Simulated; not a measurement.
Si:

```
Si
1.0
     2.62054    0.00000    0.00000
    -1.31027    2.26946    0.00000
     0.00000    0.00000    2.46635
Si
1
Direct
  0.00000 0.00000 0.00000
```

This isn't the form of Si at room conditions, which is diamond.

Below is the output of the program for this cell. Logs are shortened: lines on timing, memory, paths and dates and some standing lists are left out, and cuts for length are marked.

```text
Warning: RAYON_NUM_THREADS=2 ignored (pool sized by the plan → 2); use --threads N
zone centre: on kpoints.mp_grid the ground state, and the responses unless they are solved on pairs of k-points, stand on 125 of the mesh's 648 k-points, reduced under 8 symmetry operations, with k and −k counted as one. Each operation leaves every solved displacement unchanged or reverses it
Engine: dft, aarch64-unknown-linux-gnu
Pseudopotentials: kind: paw
Pseudopotential: Si, paw, valence charge 4, recommended cutoff 420 eV (normal), Si.paw
Functional definition: PBE
  parameter kappa = 0.804
  parameter beta = 0.06672455060314922
  exchange = pbe_x(kappa = kappa, mu = beta*pi^2/3)
  correlation = pbe_c(beta = beta)
Crystal: 1 atoms, lattice volume = 14.668 Å³
Basis set: ecut = 420 eV, 279 PW (Γ), exchange–correlation on 36×36×36 points (8 copies of the dense FFT grid, shifted against one another)
Bands: 6, of which v1, the nominal top of the filled ones, is band 2 counted from 1 (1 counted from 0)
Symmetry: 24 space group operations
k-points: 125 of 648 (irreducible under 8 space group operations)
Non-local potential: Si, projectors of the file, l = 0: 2, l = 1: 2, l = 2: 2
PAW form: soft (Blöchl's): semilocal exchange-correlation on the pseudo side does not see the compensation charge
PAW one-centre angular grid: Si, 110 points (default); XC on 64 Gauss nodes
Initial density: superposition of atomic densities (neutral atoms: chi_scale 0, normalization atom), corrected by the library's trained network
Initial wavefunctions: pseudopotential atomic-orbital guess
Functional: x = pbe(κ = 0.804, μ = 0.2195149727645171), c = pbe(β = 0.06672455060314922)
SCF iter   1: F=—  HF=-635.477158 eV  |F-HF|=—  |Δ(HF+E_count)|=         —  Δρ=8.80e-4  dr2=4.29e-5  ethr=1.77e-3  ⟨swp⟩=5.3  Hψ=7061  notcnv=0
preconditioner: auto → none  [metal: Δε(μ)=0.204 eV  Ē_g=13.910 eV  σ=0.050 eV  W_gap=0.50  n_scr=0 (ndim 8)  ℏωp=19.4 eV  f_vac=0.000  D(μ)=0.48/eV (n_scr^D=0)]
SCF iter   2: F=—  HF=-635.477192 eV  |F-HF|=—  |Δ(HF+E_count)|=   3.35e-5  Δρ=4.06e-4  dr2=6.15e-6  ethr=1.07e-6  ⟨swp⟩=1.9  Hψ=1882  notcnv=0
SCF iter   3: F=—  HF=-635.477207 eV  |F-HF|=—  |Δ(HF+E_count)|=   1.54e-5  Δρ=1.19e-4  dr2=5.51e-7  ethr=1.54e-7  ⟨swp⟩=2.0  Hψ=987  notcnv=0
SCF iter   4: F=—  HF=-635.477210 eV  |F-HF|=—  |Δ(HF+E_count)|=   2.67e-6  Δρ=7.88e-6  dr2=8.71e-9  ethr=1.38e-8  ⟨swp⟩=2.2  Hψ=988  notcnv=0
SCF iter   5: F=—  HF=-635.477210 eV  |F-HF|=—  |Δ(HF+E_count)|=   1.58e-9  Δρ=2.44e-6  dr2=8.50e-10  ethr=2.18e-10  ⟨swp⟩=1.0  Hψ=743  notcnv=0
SCF iter   6: F=—  HF=-635.477210 eV  |F-HF|=—  |Δ(HF+E_count)|=  1.90e-10  Δρ=3.83e-7  dr2=2.24e-11  ethr=2.13e-11  ⟨swp⟩=1.5  Hψ=829  notcnv=0
SCF iter   7: F=-635.477210 eV  HF=-635.477210 eV  |F-HF|=2.27e-13  |Δ(HF+E_count)|=  5.80e-12  Δρ=7.90e-8  dr2=9.85e-13  ethr=1.00e-12  ⟨swp⟩=5.1  Hψ=2231  notcnv=0
SCF 1 converged in 7 iterations: F = -635.477210 eV  dr2 = 9.85e-13
  greatest PAW one-centre occupation: 0.649 electrons in one spin orbital (limit 2), on the Si atom at site 0 (counted from 0), in its partial waves of l = 0
DFPT response loops at Γ: preconditioner auto → Kerker (q_TF=auto, 2.197 Å⁻¹) (partly filled bands, converged f_vac=0.000); β = 1.00, the filter's whole step (`scf.mixing.beta` (0.50) is not read by the response loops under this deck's `scf.mixing.preconditioner`; to damp them name `kerker` or `kerker_dos`, under which they read `scf.mixing.beta`, and type it under 1.00, their step now; both keys bind the ground state too); Broyden in place of MSR1
SCF converged after 7 iterations
Free energy (F): -635.477210 eV
Harris-Foulkes:  -635.477210 eV  (|F-HF|=2.27e-13)
Internal energy: -635.473373 eV  (E = F + TS)
E sigma→0 (E₀):  -635.475291 eV
Entropy (-TS):   -0.003837 eV (-3.837 meV/atom)
Fermi energy:    10.327996 eV
--- Per-component energies (eV) ---
  E_band       = 18.568736
  E_kinetic    = 41.596014
  E_local      = -0.411154  (includes V_loc(G=0)·N_el)
  E_nonlocal   = 25.424373
  E_hartree    = 1.022026
  E_xc         = -56.035627
  E_vxc        = -47.903040  (∫ρ·V_xc dr)
  E_paw        = -512.452242  (= ΣΔE_a)
  E_vpaw       = -2.181513  (= ΣTr[D̂ρ^β])
  E_aug_tail   = 0.000006  (compensation charges beyond the density's cutoff)
  E_ewald      = -134.616768
  E_smearing   = -0.003837  (= −TS)
  E_closure    = 0.000000  (closes the sum)
  Σ components = -635.477210   (vs F -635.477210, Δ=0.00e0)
--- Band table (eV; the first three rows and the last of 125) ---
  k-point 0: bands = ["-3.8985", "17.7361", "18.2436", "20.6152", "20.6152", "22.5054"]
  k-point 1: bands = ["-3.5329", "13.3806", "20.9008", "20.9008", "22.4144", "22.7954"]
  k-point 2: bands = ["-2.4468", "9.0985", "21.7494", "21.7494", "23.6050", "23.6050"]
  k-point 124: bands = ["5.0574", "6.7167", "13.2762", "14.5003", "15.3777", "18.1162"]
--- Phonons (Γ-DFPT): 2 representative perturbations + reference, on 125 of 648 k-points (Σ response iterations 4) ---
  k mesh reduced under 8 symmetry operations, with k and −k counted as one. Each operation leaves every solved displacement unchanged or reverses it
  ASR residual: 4.617e-5 → 0.000e0 eV/Å²; symmetrization residual: 5.086e-16 eV/Å²
  ASR residual per site (eV/Å²): 4.62e-5
  Γ frequencies (cm⁻¹): 0.00 0.00 0.00
  non-analytic LO–TO correction: not included (Born effective charges unavailable; polar crystals: no LO–TO splitting at Γ)
```

Task: Write the input and the command behind it.

Result: Phonons with PBE, no spin polarisation. The files as run (others can give the same):

input.yaml
```yaml
crystal:
  lattice:
    - [2.6205428149, 0.0, 0.0]
    - [-1.3102714075, 2.2694566494, 0.0]
    - [0.0, 0.0, 2.46635439]
  atoms:
    - { symbol: Si, position: [0.0, 0.0, 0.0] }
hamiltonian:
  xc: pbe
  pseudopotentials: { kind: paw }
kpoints:
  mp_grid: { grid: [9, 9, 8] }
scf:
  occupations: { method: fermi_dirac, width: 0.05 }
phonons:
  method: dfpt
```

Potentials or basis: built-in PAW.
The run is started by
```bash
$ dft run input.yaml --threads 2 --pin off --max-ram 5632MiB --backend cpu --events-out ev --progress --plain --runs-dir out
```

Time and hardware: a run of the PBE phonon calculation behind this took 1.6 s on 2 threads of Arm Neoverse V1, with a peak memory of 0.29 GiB. The host was shared, and the program was a development build.
